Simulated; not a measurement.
TePd, 4 atoms in the cell. The typed cell holds 4 atoms: a = 4.152 Å, b = 4.152 Å, c = 5.672 Å, α = 90.00°, β = 90.00°, γ = 120.00°.  The cell isn't the ideal one: atoms moved at random, drawn with an rms of 0.05 Å.

- Program: an electronic-structure code
- Task: single point
- Functional: PBEsol
- Potentials or basis: all-electron LAPW, scalar-relativistic
- Cutoff: 272 eV (chosen from the basis error)
- Basis error allowed: 0.001 eV/atom
- k mesh: 7 × 7 × 5
- Occupations: fermi-dirac, width 0.05 eV
- Spin: no spin polarisation

Potentials or basis: all-electron LAPW, scalar-relativistic.

The run is started by

```sh
$ dft run input.yaml --threads 2 --pin off --max-ram 8192MiB --backend cpu --events-out ev --progress --plain --runs-dir out
```

Hardware: 2 threads of Arm Neoverse V2, with other jobs on the host.

Problem. How long does it take, and how much memory?

Solution. Wall time 2.4 min on 2 threads of Arm Neoverse V2, with other jobs on the host, peak memory 1.2 GiB. Counts: scf iterations 8, plane waves 891, k points 123, bands 63.
